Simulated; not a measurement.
## PdAu3: band structure with LDA

Crystal: PdAu3.

```
CELL_PARAMETERS angstrom
4.07108 0.00000 0.00000
0.00000 4.07108 0.00000
0.00000 0.00000 4.07108
ATOMIC_POSITIONS crystal
Au 0.50000 0.50000 0.00000
Au 0.50000 0.00000 0.50000
Au 0.00000 0.50000 0.50000
Pd 0.00000 0.00000 0.00000
```

The cell comes from a database or a generator and needn't be the stable form of this composition.

| Quantity | Value |
| --- | --- |
| Program | unnamed code |
| Task | band structure |
| Functional | LDA |
| Potentials or basis | all-electron LAPW, scalar-relativistic |
| Cutoff | 231 eV (chosen from the basis error) |
| Basis error allowed | 0.002 eV/atom |
| k mesh | 7 × 7 × 7 |
| Occupations | fermi-dirac, width 0.05 eV |
| Spin | no spin polarisation |

```yaml
Pressure: -10.0 GPa
Band_gap_along_the_path: none (metal or under the smearing width)
```

Levels at the corners of the path, in eV from the Fermi level:
```csv
point,band 70,band 71,band 72,band 73,band 74,band 75,band 76,band 77,band 78,band 79
Γ,-0.67,-0.22,-0.22,-0.22,1.79,1.79,1.79,6.29,6.29,8.66
X,-1.80,-1.36,-1.16,-1.10,-0.23,5.26,6.78,6.78,6.93,7.36
M,-1.56,-1.56,-1.55,0.29,0.29,0.85,1.34,8.99,9.43,9.43
Γ,-0.67,-0.22,-0.22,-0.22,1.79,1.79,1.79,6.29,6.29,8.66
R,-0.73,-0.59,-0.57,-0.57,-0.06,-0.06,-0.06,3.66,3.66,3.66
X,-1.80,-1.36,-1.16,-1.10,-0.23,5.26,6.78,6.78,6.93,7.36
```

Run time: 40 s on 2 threads of Arm Neoverse V1, on a shared host, peak memory 0.52 GiB.

Caveat: spin-orbit coupling is left out, which moves the levels of the heavy elements.
